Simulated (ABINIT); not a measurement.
The system is SmSb.

```
CELL_PARAMETERS angstrom
0.00000 3.13400 3.13400
3.13400 0.00000 3.13400
3.13400 3.13400 0.00000
ATOMIC_POSITIONS crystal
Sm 0.50000 0.50000 0.50000
Sb 0.00000 0.00000 0.00000
```

Base run:

* Program: ABINIT 10.8.3 (patched build)
* Functional: PBE
* Potentials or basis: JTH PAW PBE v2.0
* Cutoff: 680 eV
* k mesh: 6 × 6 × 6
* Occupations: fermi-dirac, width 0.05 eV
* Spin: collinear spin, ferromagnetic start
* Starting moments: [5.0, 0.0] μB

Its results: band gap on the k mesh none (metal or under the smearing width); pressure 3.5 GPa; net moment 5.37 μB per cell; site moments Sm +5.37; Sb -0.08 μB.

Problem. The run is repeated on the same cell with these changes: functional from PBE to LDA; potentials or basis from JTH PAW PBE v2.0 to JTH PAW LDA v2.0. What comes out?

Solution. Band gap on the k mesh none (metal or under the smearing width); pressure -1.1 GPa; net moment 5.40 μB per cell; site moments Sm +5.38; Sb -0.07 μB.

Caveats: the magnetic or orbital state may not be the lowest; spin-orbit coupling is left out, which moves the levels of the heavy elements; without U or exact exchange the f levels are misplaced, which can close gaps and shift moments and volumes.

Wall times with 2 atoms in the input: LDA single point, 2.6 min; PBE single point, 3.3 min. They ran on one thread of Arm Neoverse V2. Launch command: `abinit run.abi > log 2>&1`. Each time covers all that its run computed. The hosts were shared, so the times are rough.
